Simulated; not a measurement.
TiSb2 (I4/mcm)

These are results of an electronic-structure code, DFT PBE, scalar-relativistic, plane waves, PAW, not measurements.

Plane waves to 420 eV, a k mesh through Γ of 8×8×8 on the computed 6-atom cell and Gaussian smearing (0.10 eV); no spin polarisation.

The structure is relaxed at this level of theory with its symmetry kept.

```cif
data_structure
_symmetry_space_group_name_H-M 'P 1'
_symmetry_Int_Tables_number 1
_cell_length_a 5.5722
_cell_length_b 5.5722
_cell_length_c 5.5722
_cell_angle_alpha 105.763
_cell_angle_beta 105.763
_cell_angle_gamma 117.174
_cell_volume 131.36
loop_
_atom_site_label
_atom_site_type_symbol
_atom_site_fract_x
_atom_site_fract_y
_atom_site_fract_z
_atom_site_occupancy
Ti1 Ti 0.25000 0.25000 0.00000 1
Ti2 Ti 0.75000 0.75000 0.00000 1
Sb1 Sb 0.65264 0.15264 0.80527 1
Sb2 Sb 0.15264 0.34736 0.50000 1
Sb3 Sb 0.34736 0.84736 0.19473 1
Sb4 Sb 0.84736 0.65264 0.50000 1
```

Problem. Formation energy from the elements' standard states (uncorrected)?

Solution. -0.393 eV/atom.

Problem. Density of states at the Fermi level?

Solution. 1.15 states/eV per cell.

Problem. Löwdin character within 0.5 eV of the Fermi level?

Solution. Ti 3d 61 %, Sb 5p 31 %.

Problem. Bulk modulus?

Solution. 88 GPa.

Problem. Its pressure derivative?

Solution. 4.5.

Problem. Bader charges (e)?

Solution. Ti (2 in the cell) 1.02, Sb (4 in the cell) -0.51.

Spin-orbit coupling is left out, which matters for the bands of heavy elements.

Cost: 9 runs of about 12 core-minutes in all, on Arm Neoverse V2 (shared hosts).